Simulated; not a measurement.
## Rb2O, a database entry at a rescaled volume

```
CELL_PARAMETERS angstrom
0.00000 3.33978 3.33978
3.33978 0.00000 3.33978
3.33978 3.33978 0.00000
ATOMIC_POSITIONS crystal
Rb 0.25000 0.25000 0.25000
Rb 0.75000 0.75000 0.75000
O 0.00000 0.00000 0.00000
```

Single point with PBE, no spin polarisation. Cutoff 420 eV, PAW datasets, 7×7×7 Γ-centred k mesh, gaussian filling (width 0.0421 eV).

**Question.** Is it stable against the elements?

**Answer.** -0.88 eV an atom against the elements' usual phases (free molecules for gases, crystals otherwise, with no correction for O₂ or N₂), so it is bound against them; other compounds may still compete. Relaxing would lower it.

**Question.** Is there a gap, and of what kind?

**Answer.** The gap is 1.59 eV, indirect (the least direct gap found is 2.30 eV).

**Question.** Describe some of the short contacts.

**Answer.** Rb–O at 2.89 Å: least valence density 0.13 e/Å³ and ELF 0.07 there, a closed-shell (ionic or weak) contact. Rb–Rb at 3.34 Å: least valence density 0.06 e/Å³ and ELF 0.02 there, a closed-shell (ionic or weak) contact. Both are smooth PAW fields, read partly inside the augmentation spheres.

**Question.** Is the cell too large or too small?

**Answer.** The pressure is 2.3 GPa (compression positive), so with the atoms held at these fractions the cell would first expand.

**Question.** Are the atoms at rest?

**Answer.** The forces vanish by the symmetry of the sites.

**Question.** Which element gives electrons and which takes them?

**Answer.** Bader charges in e: Rb +0.73, O -1.46. In the mean Rb gives up most and O takes most.

**Question.** Which orbitals make up the band edges?

**Answer.** Within 0.7 eV of the edges, the states project mainly on O p (89 %) below the gap and on Rb s (77 %) above it.

Origin: a database entry at a rescaled volume.

The run behind this (3 atoms in its input) took 10 s on one thread (processor not recorded). The program was a development build.
